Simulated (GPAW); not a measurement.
# InPd (Pm-3m) in GPAW: a series of runs, part 2 of 2

GPAW 26.7.0. The steps go on from the part before.

### Step 6. Relaxation of cell and atoms, PBE+D4

run.py

```python
from ase import Atoms
from ase.calculators.mixing import SumCalculator
from ase.filters import FrechetCellFilter
from ase.io import write
from ase.optimize import FIRE
from dftd4.ase import DFTD4
from gpaw import GPAW, PW

atoms = Atoms(['In', 'Pd'],
              cell=[[3.27188478, 0.0, 0.0],
                    [0.0, 3.27188478, 0.0],
                    [0.0, 0.0, 3.27188478]],
              scaled_positions=[[0.0, 0.0, 0.0],
                                [0.5, 0.5, 0.5]],
              pbc=True)

calc = GPAW(mode=PW(600),
            xc='PBE',
            kpts={'size': (8, 8, 8), 'gamma': True},
            occupations={'name': 'fermi-dirac', 'width': 0.05},
            nbands=26,
            convergence={'density': 1e-05, 'forces': 0.0001},
            maxiter=150,
            txt='gpaw.txt')
atoms.calc = SumCalculator([calc, DFTD4(method='pbe')])
opt = FIRE(FrechetCellFilter(atoms), trajectory='relax.traj', logfile='-')
done = opt.run(fmax=0.01, steps=60)
calc.write('gs.gpw')
write('result.traj', atoms)
print('Converged:', done)
print('Cell:', atoms.cell.cellpar().round(4))
print('Volume:', round(atoms.get_volume(), 4))
print(atoms.get_scaled_positions().round(5))
```

Potentials or basis: GPAW PAW data sets (gpaw-data 1.2.1), pw.

On the command line:

```bash
$ OMP_NUM_THREADS=1 python run.py
```

gpaw.txt:

```text
__  _  _
 | _ |_)|_||  |
 |__||  | ||/\| - 26.7.0

Input parameters:
  mode=PW(ecut=600.0),
  convergence={'density': 1e-05, 'forces': 0.0001},
  kpts=MonkhorstPack(size=(8, 8, 8), gamma=True),
  maxiter=150,
  nbands=26,
  occupations=Occupations(name='fermi-dirac', width=0.05),
  xc=XC(name='PBE')

Diagonalizing LCAO Hamiltonian
Converting LCAO to pw mode
   .-------.
  /|       |
 * |       |
 | |  Pd   |
 | .-------.
 |/       /
 In------*

Atoms  # Å, Bohr magnetons
|   | symbol |        x |        y |        z |    initial magnetic moments |
|---|--------|----------|----------|----------|-----------------------------|
| 0 |     In | 0.000000 | 0.000000 | 0.000000 | ( 0.0000,  0.0000,  0.0000) |
| 1 |     Pd | 1.635942 | 1.635942 | 1.635942 | ( 0.0000,  0.0000,  0.0000) |

Unit cell  # Å
| periodic |        x |        y |        z |  lengths |    angles |
|----------|----------|----------|----------|----------|-----------|
|      yes | 3.271885 | 0.000000 | 0.000000 | 3.271885 | 90.000000 |
|      yes | 0.000000 | 3.271885 | 0.000000 | 3.271885 | 90.000000 |
|      yes | 0.000000 | 0.000000 | 3.271885 | 3.271885 | 90.000000 |

Number of symmetries: 48
Symmetry operations  # r_c * U_cc + t_c -> r_c
|    | kind |            matrix            |
|----|------|------------------------------|
|  0 |  E   |  1, 0, 0,  0, 1, 0,  0, 0, 1 |
|  1 |  σ   |  1, 0, 0,  0, 1, 0,  0, 0,-1 |
|  2 |  σ   |  1, 0, 0,  0, 0, 1,  0, 1, 0 |
|  3 |  C4  |  1, 0, 0,  0, 0, 1,  0,-1, 0 |
|  4 |  C4  |  1, 0, 0,  0, 0,-1,  0, 1, 0 |
|  5 |  σ   |  1, 0, 0,  0, 0,-1,  0,-1, 0 |
|  6 |  σ   |  1, 0, 0,  0,-1, 0,  0, 0, 1 |
|  7 |  C2  |  1, 0, 0,  0,-1, 0,  0, 0,-1 |
|  8 |  σ   |  0, 1, 0,  1, 0, 0,  0, 0, 1 |
[... 174 lines left out ...]
SCF iterations
|iter     | |      energy | eigst |  dens |force |
|---------|-|-------------|-------|-------|------|
|iter:   1| |   -9.255935 | +0.24 |       |      |
|iter:   2| |   -8.634256 | -1.99 | -1.05 |      |
|iter:   3| |   -7.680970 | -1.39 | -1.13 |      |
|iter:   4| |   -7.647908 | -2.77 | -1.64 |      |
|iter:   5| |   -7.635917 | -2.92 | -1.86 |      |
[... 339 lines left out ...]
| 0.00000 | -0.00000 | -0.00000 |  # Pd   1

Interpolating wave functions to new cell

            Pd

       In

Atoms  # Å, Bohr magnetons
|   | symbol |         x |         y |         z |    initial magnetic moments |
|---|--------|-----------|-----------|-----------|-----------------------------|
| 0 |     In | -0.000000 | -0.000000 | -0.000000 | ( 0.0000,  0.0000,  0.0000) |
| 1 |     Pd |  1.633680 |  1.633680 |  1.633680 | ( 0.0000,  0.0000,  0.0000) |

Unit cell  # Å
| periodic |         x |        y |         z |  lengths |    angles |
|----------|-----------|----------|-----------|----------|-----------|
|      yes |  3.267360 | 0.000000 | -0.000000 | 3.267360 | 90.000000 |
|      yes |  0.000000 | 3.267360 |  0.000000 | 3.267360 | 90.000000 |
|      yes | -0.000000 | 0.000000 |  3.267360 | 3.267360 | 90.000000 |

Number of symmetries: 48
Symmetry operations  # r_c * U_cc + t_c -> r_c
|    | kind |            matrix            |
|----|------|------------------------------|
|  0 |  E   |  1, 0, 0,  0, 1, 0,  0, 0, 1 |
|  1 |  σ   |  1, 0, 0,  0, 1, 0,  0, 0,-1 |
|  2 |  σ   |  1, 0, 0,  0, 0, 1,  0, 1, 0 |
|  3 |  C4  |  1, 0, 0,  0, 0, 1,  0,-1, 0 |
|  4 |  C4  |  1, 0, 0,  0, 0,-1,  0, 1, 0 |
|  5 |  σ   |  1, 0, 0,  0, 0,-1,  0,-1, 0 |
|  6 |  σ   |  1, 0, 0,  0,-1, 0,  0, 0, 1 |
|  7 |  C2  |  1, 0, 0,  0,-1, 0,  0, 0,-1 |
|  8 |  σ   |  0, 1, 0,  1, 0, 0,  0, 0, 1 |
[... 231 lines left out ...]
Stress tensor  # eV/Ang^3
|         x |         y |         z |
|-----------|-----------|-----------|
| -0.023994 | -0.000000 |  0.000000 |
| -0.000000 | -0.023994 |  0.000000 |
|  0.000000 |  0.000000 | -0.023994 |

Forces  # eV/Ang
|        x |        y |       z |
|----------|----------|---------|
| -0.00000 |  0.00000 | 0.00000 |  # In   0
|  0.00000 | -0.00000 | 0.00000 |  # Pd   1

Interpolating wave functions to new cell

            Pd

       In

Atoms  # Å, Bohr magnetons
|   | symbol |        x |         y |         z |    initial magnetic moments |
|---|--------|----------|-----------|-----------|-----------------------------|
| 0 |     In | 0.000000 | -0.000000 | -0.000000 | ( 0.0000,  0.0000,  0.0000) |
| 1 |     Pd | 1.631888 |  1.631888 |  1.631888 | ( 0.0000,  0.0000,  0.0000) |

Unit cell  # Å
| periodic |         x |        y |         z |  lengths |    angles |
|----------|-----------|----------|-----------|----------|-----------|
|      yes |  3.263776 | 0.000000 | -0.000000 | 3.263776 | 90.000000 |
|      yes |  0.000000 | 3.263776 |  0.000000 | 3.263776 | 90.000000 |
|      yes | -0.000000 | 0.000000 |  3.263776 | 3.263776 | 90.000000 |

Number of symmetries: 48
Symmetry operations  # r_c * U_cc + t_c -> r_c
|    | kind |            matrix            |
|----|------|------------------------------|
|  0 |  E   |  1, 0, 0,  0, 1, 0,  0, 0, 1 |
|  1 |  σ   |  1, 0, 0,  0, 1, 0,  0, 0,-1 |
|  2 |  σ   |  1, 0, 0,  0, 0, 1,  0, 1, 0 |
|  3 |  C4  |  1, 0, 0,  0, 0, 1,  0,-1, 0 |
|  4 |  C4  |  1, 0, 0,  0, 0,-1,  0, 1, 0 |
|  5 |  σ   |  1, 0, 0,  0, 0,-1,  0,-1, 0 |
|  6 |  σ   |  1, 0, 0,  0,-1, 0,  0, 0, 1 |
|  7 |  C2  |  1, 0, 0,  0,-1, 0,  0, 0,-1 |
|  8 |  σ   |  0, 1, 0,  1, 0, 0,  0, 0, 1 |
[... 231 lines left out ...]
Stress tensor  # eV/Ang^3
|         x |         y |         z |
|-----------|-----------|-----------|
| -0.026811 |  0.000000 | -0.000000 |
|  0.000000 | -0.026811 |  0.000000 |
| -0.000000 |  0.000000 | -0.026811 |

Forces  # eV/Ang
|       x |        y |       z |
|---------|----------|---------|
| 0.00000 | -0.00000 | 0.00000 |  # In   0
| 0.00000 |  0.00000 | 0.00000 |  # Pd   1

# Writing to gs.gpw (mode='')
```

stdout:

```text
Step          Energy          fmax
FIRE:    0       -8.583378        0.099082
FIRE:    1       -8.583630        0.078619
FIRE:    2       -8.583912        0.041808
FIRE:    3       -8.584004        0.004330
Converged: True
Cell: [ 3.2638  3.2638  3.2638 90.     90.     90.    ]
Volume: 34.7665
[[0.  0.  0. ]
 [0.5 0.5 0.5]]
```

Wall time 47 s (1 thread of Arm Neoverse V2, shared host); peak memory 0.24 GiB.

What came out:

| Quantity | Value |
| --- | --- |
| Free energy | -8.5891 eV |
| Relaxed volume | 17.38 Å³/atom |
| Relaxed cell | a = 3.264 Å, b = 3.264 Å, c = 3.264 Å, α = 90.00°, β = 90.00°, γ = 90.00° |
| Space group after relaxing (to 0.05 Å) | Pm-3m (No. 221) |
| Energy gained by relaxing | 0.3 meV/atom |
| Ionic steps | 4 |
| Pressure after relaxing | 0.0 GPa |
| Band gap on the k mesh | none (metal or under the smearing width) |
| Dispersion energy per atom | -0.477 eV |

The path:
```
step  energy change (eV)  largest force (eV/Å)  pressure (GPa)  volume (Å³)
   1              0.0000                0.0000           -0.91        35.03
   2             -0.0003                0.0000           -0.72        34.97
   3             -0.0005                0.0000           -0.38        34.88
   4             -0.0006                0.0000            0.04        34.77
```

Final structure:
```
In Pd
1.0
     3.26378    0.00000    0.00000
     0.00000    3.26378    0.00000
     0.00000    0.00000    3.26378
In Pd
1 1
Direct
  0.00000 0.00000 0.00000
  0.50000 0.50000 0.50000
```

Caveat: the real-space grid changes only in steps as the cell moves; pairwise dispersion overbinds metals, which lowers pressure and volume.

### Step 7. The runs side by side

```csv
task,level,cell,smearing,optimizer,fmax,max steps,convergence,gap on the mesh (eV),pressure (GPa),relaxed volume (Å³/atom)
single point,PBE,as given,gaussian 0.017 eV,-,-,-,-,none,3.3,-
single point,PBE,as given,gaussian 0.024 eV,-,-,-,-,none,3.3,-
single point,PBE,as given,gaussian 0.026 eV,-,-,-,-,none,3.3,-
relaxation of cell and atoms,PBE+D3(BJ),relaxed,fermi-dirac 0.05 eV,FIRE,0.02 eV/Å,100,density=1e-05 forces=0.0001,none,0.1,17.25
relaxation of cell and atoms,PBE+D4,relaxed,fermi-dirac 0.05 eV,FIRE,0.01 eV/Å,60,density=1e-05 forces=0.0001,none,0.0,17.38
```

Alike in all rows: potentials or basis GPAW PAW data sets (gpaw-data 1.2.1), pw; no spin polarisation; k mesh 8 × 8 × 8; cutoff (eV) 600.

Every run on the cell as given and a fine mesh finds a metal.

Caveats: the real-space grid changes only in steps as the cell moves (some runs); pairwise dispersion overbinds metals, which lowers pressure and volume (some runs).

Absolute energies hang on the potentials; compare differences alone.
